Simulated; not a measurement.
## H: nudged elastic band, vacancy jump

Computed with DFT PBE, scalar-relativistic, plane waves, PAW. Cutoff 420 eV, Γ-centred 4×4×4 k-points, Gaussian smearing of 0.05 eV. No spin polarisation.

5 inner image(s), climbing immediate, force tolerance 0.05 eV/Å, at most 5 iterations, fixed cell.

It took 70 s on 4 threads of Intel(R) Xeon(R) Platinum 8488C (Sapphire Rapids), with other jobs on the host, peak memory 1.1 GiB.

Command:
```bash
dft run input.yaml --threads 4 --pin off --max-ram 9216MiB --backend cpu --events-out ev --progress --plain --runs-dir out
```

Input:
```yaml
crystal:
  lattice:
    - [-3.7097337092, -3.7097337092, 4.5711314382]
    - [-3.7097337092, 3.7097337092, -4.5711314382]
    - [3.7097337092, -3.7097337092, -4.5711314382]
  atoms:
    - { symbol: H, position: [-0.1807221142, -0.0670337329, -0.0670337329] }
    - { symbol: H, position: [0.5, 0.6136883813, -0.0670337329] }
    - { symbol: H, position: [0.0, 0.5594006583, 0.0594006583] }
    - { symbol: H, position: [0.5, -0.0670337329, 0.6136883813] }
    - { symbol: H, position: [0.0, 0.0594006583, 0.5594006583] }
    - { symbol: H, position: [0.5, 0.4989600243, 0.4989600243] }
    - { symbol: H, position: [0.1807221142, 0.6136883813, 0.6136883813] }
    - { symbol: H, position: [0.5, 0.4166793164, 0.4166793164] }
    - { symbol: H, position: [0.0347524103, 0.5454072179, 0.5454072179] }
    - { symbol: H, position: [0.5, 1.0106548076, 0.5454072179] }
    - { symbol: H, position: [0.0, 0.9773107215, 0.4773107215] }
    - { symbol: H, position: [0.5, 0.5454072179, 1.0106548076] }
    - { symbol: H, position: [0.0, 0.4773107215, 0.9773107215] }
    - { symbol: H, position: [0.5, 0.7644501179, 0.7644501179] }
    - { symbol: H, position: [-0.0347524103, 1.0106548076, 1.0106548076] }
basis:
  ecutwfc: 420
kpoints:
  mp_grid: { grid: [4, 4, 4] }
hamiltonian:
  xc: pbe
scf:
  occupations: { method: gaussian, width: 0.05 }
output:
  forces: true
neb:
  images: 5
  f_tol: 0.05
  max_iterations: 5
  order_check: false
  final_atoms:
    - { symbol: H, position: [0.0, 0.0727072044, 0.0727072044] }
    - { symbol: H, position: [0.5, 0.5376063878, 0.0376063878] }
    - { symbol: H, position: [0.0, 0.5331638595, 0.0314498096] }
    - { symbol: H, position: [0.5, 0.0376063878, 0.5376063878] }
    - { symbol: H, position: [0.0, 0.0314498096, 0.5331638595] }
    - { symbol: H, position: [0.5017140499, 0.5331638595, 0.5331638595] }
    - { symbol: H, position: [0.0, 0.5499295641, 0.5499295641] }
    - { symbol: H, position: [0.4371519272, 0.4273623479, 0.4273623479] }
    - { symbol: H, position: [0.0, 0.4678420428, 0.4678420428] }
    - { symbol: H, position: [0.5, 0.9554949857, 0.4554949857] }
    - { symbol: H, position: [0.0, 0.9902104208, 0.4273623479] }
    - { symbol: H, position: [0.5, 0.4554949857, 0.9554949857] }
    - { symbol: H, position: [0.0, 0.4273623479, 0.9902104208] }
    - { symbol: H, position: [0.5628480728, 0.9902104208, 0.9902104208] }
    - { symbol: H, position: [0.4982859501, 1.0314498096, 1.0314498096] }
  climbing: immediate
```

Output (its end):
```
...
this run wrote the band of iteration 5 to <dir> as well, whether or not its events were kept: a new run's `neb.initial_path` can list its `images[].positions_ang`
a run's events are kept only if it was started with --events-out <file>, and are in that file
```

The run did not converge.

Last band, not converged:

```csv
image,s (Å),ΔE (eV)
0,0.000,0.000
1,1.053,0.062
2,2.105,0.631
3,3.145,4.818
4,4.279,1.531
5,5.611,0.290
6,6.946,0.161
```

Highest image over the start 4.818 eV, over the end 4.657 eV. The order of the saddle wasn't checked, and a path that keeps a symmetry can read too high.

By iteration:

```
iteration largest band force component (eV/Å) highest image (eV)
        1                               12.624               8.960
        2                                9.510               7.144
        3                               10.053               6.460
        4                                9.576               5.501
        5                                8.468               4.818
```

Images of the last band (Å, true forces in eV/Å):

```xyz
15
Lattice="-3.710 -3.710 4.571 -3.710 3.710 -4.571 3.710 -3.710 -4.571" Properties=species:S:1:pos:R:3:forces:R:3 pbc="T T T" image=0 dE_eV=0.0000
H     0.670    0.670   -0.213   -0.003   -0.003    0.002
H    -4.380    0.670   -0.213    0.003   -0.003    0.002
H    -1.855    1.855   -2.829    0.000    0.000   -0.002
H     0.670   -4.380   -0.213   -0.003    0.003    0.002
H     1.855   -1.855   -2.829    0.000    0.000   -0.002
H    -1.855   -1.855   -2.276    0.000    0.000    0.001
H    -0.670   -0.670   -4.784    0.003    0.003    0.002
H    -1.855   -1.855   -1.524    0.000    0.000   -0.001
H    -0.129   -0.129   -4.827   -0.004   -0.004   -0.001
H    -3.581   -0.129   -4.827    0.004   -0.004   -0.001
H    -1.855    1.855   -6.649    0.000    0.000   -0.003
H    -0.129   -3.581   -4.827   -0.004    0.004   -0.001
H     1.855   -1.855   -6.649    0.000    0.000   -0.003
H    -1.855   -1.855   -4.703    0.000    0.000    0.003
H     0.129    0.129   -9.399    0.004    0.004   -0.001
15
Lattice="-3.710 -3.710 4.571 -3.710 3.710 -4.571 3.710 -3.710 -4.571" Properties=species:S:1:pos:R:3:forces:R:3 pbc="T T T" image=1 dE_eV=0.0615
H     0.409    0.409   -0.164   -0.208   -0.208    0.142
H    -4.255    0.483   -0.330   -0.210    0.153   -0.075
H    -1.840    1.885   -2.780    0.009   -0.005    0.032
H     0.483   -4.255   -0.330    0.153   -0.210   -0.075
H     1.885   -1.840   -2.780   -0.005    0.009    0.032
H    -1.857   -1.857   -2.419    0.005    0.005    0.031
H    -0.540   -0.540   -4.922   -0.083   -0.083   -0.036
H    -1.764   -1.764   -1.678   -0.005   -0.005   -0.032
H    -0.056   -0.056   -4.614    0.083    0.083    0.035
H    -3.614    0.011   -4.575   -0.130    0.172    0.076
H    -1.914    1.947   -6.609    0.005   -0.008   -0.035
H     0.011   -3.614   -4.575    0.172   -0.130    0.076
H     1.947   -1.914   -6.609   -0.008    0.005   -0.035
H    -2.077   -2.077   -5.082   -0.077   -0.077    0.031
H    -0.110   -0.110   -9.040    0.299    0.299   -0.169
15
Lattice="-3.710 -3.710 4.571 -3.710 3.710 -4.571 3.710 -3.710 -4.571" Properties=species:S:1:pos:R:3:forces:R:3 pbc="T T T" image=2 dE_eV=0.6307
H     0.154    0.154    0.027    4.039    4.039   -5.204
H    -4.165    0.085   -0.332    0.297    0.045    0.151
H    -1.849    1.896   -2.758    0.034   -0.027    0.149
H     0.085   -4.165   -0.332    0.045    0.297    0.151
H     1.896   -1.849   -2.758   -0.027    0.034    0.149
H    -1.852   -1.852   -2.464    0.029    0.029    0.136
H    -0.412   -0.412   -4.909    0.243    0.243    0.318
H    -1.720   -1.720   -1.733   -0.030   -0.030   -0.138
H    -0.010   -0.010   -4.394   -0.250   -0.250   -0.325
H    -3.601    0.219   -4.545   -0.024   -0.316   -0.156
H    -1.955    1.968   -6.595    0.026   -0.033   -0.148
H     0.219   -3.601   -4.545   -0.316   -0.024   -0.156
H     1.968   -1.955   -6.595   -0.033    0.026   -0.148
H    -2.195   -2.195   -5.617    0.012    0.012    0.018
H    -0.167   -0.167   -8.702   -4.044   -4.044    5.206
15
Lattice="-3.710 -3.710 4.571 -3.710 3.710 -4.571 3.710 -3.710 -4.571" Properties=species:S:1:pos:R:3:forces:R:3 pbc="T T T" image=3 dE_eV=4.8181
H     0.300    0.300   -0.250   -0.032   -0.032    0.645
H    -3.989   -0.035   -0.205   -6.359   -4.749   -4.200
H    -1.829    1.864   -2.713   -0.066    0.093   -0.423
H    -0.035   -3.989   -0.205   -4.749   -6.359   -4.200
H     1.864   -1.829   -2.712    0.093   -0.066   -0.423
H    -1.874   -1.874   -2.451   -0.081   -0.081   -0.407
H    -0.301   -0.301   -5.129   -2.491   -2.491   -8.344
H    -1.739   -1.739   -1.737    0.079    0.079    0.405
H    -0.136   -0.136   -4.580    2.499    2.499    8.356
H    -3.429    0.144   -4.497    4.740    6.386    4.207
H    -1.983    1.989   -6.566   -0.092    0.066    0.420
H     0.144   -3.429   -4.497    6.386    4.740    4.207
H     1.989   -1.983   -6.566    0.066   -0.092    0.420
H    -2.266   -2.266   -5.627   -1.133   -1.133    0.726
H    -0.628   -0.628   -8.262    1.139    1.139   -1.391
15
Lattice="-3.710 -3.710 4.571 -3.710 3.710 -4.571 3.710 -3.710 -4.571" Properties=species:S:1:pos:R:3:forces:R:3 pbc="T T T" image=4 dE_eV=1.5308
H     0.681    0.681   -0.641    2.614    2.614   -2.488
H    -4.117   -0.036   -0.194    0.453    0.187    0.196
H    -1.848    1.847   -2.702    0.019   -0.024    0.159
H    -0.036   -4.117   -0.194    0.187    0.453    0.196
H     1.847   -1.848   -2.702   -0.024    0.019    0.159
H    -1.886   -1.886   -2.441    0.033    0.033    0.146
H    -0.419   -0.419   -5.141    0.304    0.304    0.487
H    -1.761   -1.761   -1.707   -0.032   -0.032   -0.146
H    -0.069   -0.069   -4.548   -0.298   -0.298   -0.497
H    -3.464    0.239   -4.466   -0.206   -0.410   -0.177
H    -2.000    1.960   -6.537    0.029   -0.029   -0.169
H     0.239   -3.464   -4.466   -0.410   -0.206   -0.177
H     1.960   -2.000   -6.537   -0.029    0.029   -0.169
H    -2.352   -2.352   -5.854   -2.602   -2.602    2.417
H    -0.996   -0.996   -7.613   -0.037   -0.037    0.063
15
Lattice="-3.710 -3.710 4.571 -3.710 3.710 -4.571 3.710 -3.710 -4.571" Properties=species:S:1:pos:R:3:forces:R:3 pbc="T T T" image=5 dE_eV=0.2904
H     0.465    0.465   -0.555    0.042    0.042   -0.039
H    -4.134    0.094   -0.268    0.142    0.001    0.096
H    -1.881    1.843   -2.680    0.032   -0.016    0.095
H     0.094   -4.134   -0.268    0.001    0.142    0.096
H     1.843   -1.881   -2.680   -0.016    0.032    0.095
H    -1.901   -1.901   -2.436    0.024    0.024    0.094
H    -0.340   -0.340   -5.078    0.010    0.010    0.009
H    -1.763   -1.763   -1.708   -0.024   -0.024   -0.097
H    -0.069   -0.069   -4.433    0.011    0.011    0.019
H    -3.590    0.183   -4.390   -0.010   -0.146   -0.087
H    -2.016    1.968   -6.525    0.015   -0.024   -0.096
H     0.183   -3.590   -4.390   -0.146   -0.010   -0.087
H     1.968   -2.016   -6.525   -0.024    0.015   -0.096
H    -1.900   -1.900   -6.470    1.035    1.035   -1.605
H    -1.490   -1.490   -7.080   -1.093   -1.093    1.604
15
Lattice="-3.710 -3.710 4.571 -3.710 3.710 -4.571 3.710 -3.710 -4.571" Properties=species:S:1:pos:R:3:forces:R:3 pbc="T T T" image=6 dE_eV=0.1610
H     0.000    0.000   -0.665    0.000    0.000   -0.019
H    -3.710    0.000   -0.344    0.000    0.000    0.000
H    -1.861    1.861   -2.581    0.005   -0.005    0.017
H     0.000   -3.710   -0.344    0.000    0.000    0.000
H     1.861   -1.861   -2.581   -0.005    0.005    0.017
H    -1.861   -1.861   -2.581    0.005    0.005    0.017
H     0.000    0.000   -5.028    0.000    0.000   -0.002
H    -1.622   -1.622   -1.909    0.001    0.001   -0.012
H     0.000    0.000   -4.277    0.000    0.000   -0.001
H    -3.710    0.000   -4.164    0.000    0.000    0.001
H    -2.088    2.088   -6.480   -0.001    0.001   -0.012
H     0.000   -3.710   -4.164    0.000    0.000    0.001
H     2.088   -2.088   -6.480    0.001   -0.001   -0.012
H    -2.088   -2.088   -6.480   -0.001   -0.001   -0.012
H    -1.849   -1.849   -7.152   -0.005   -0.005    0.017
```